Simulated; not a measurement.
Bi2Pd (Urvantsevite):

```
CELL_PARAMETERS angstrom
-1.68100 1.68100 6.49150
1.68100 -1.68100 6.49150
1.68100 1.68100 -6.49150
ATOMIC_POSITIONS crystal
Bi 0.63700 0.63700 0.00000
Bi 0.36300 0.36300 0.00000
Pd 0.00000 0.00000 0.00000
```

Base run:

```yaml
Program: an electronic-structure code
Functional: PBEsol
Potentials_or_basis: all-electron LAPW, scalar-relativistic
Cutoff: 228 eV (chosen from the basis error)
Basis_error_allowed: 0.001 eV/atom
k_mesh: 11 × 11 × 11
Occupations: fermi-dirac, width 0.05 eV
Spin: no spin polarisation
```

Its results: pressure -1.3 GPa; largest force 0.116 eV/Å.

Q: The run is repeated on the same cell with these changes: functional from PBEsol to r2SCAN; basis error allowed from 0.001 eV/atom to 0.002 eV/atom. What comes out?

A: Pressure 1.3 GPa; largest force 0.135 eV/Å.

Of two timed runs behind this (inputs of 3 atoms), the shorter took 58 s of wall time and the longer 74 s, on 2 threads of Arm Neoverse V1 or Arm Neoverse V2. The hosts were shared with other jobs. The program was a development build.
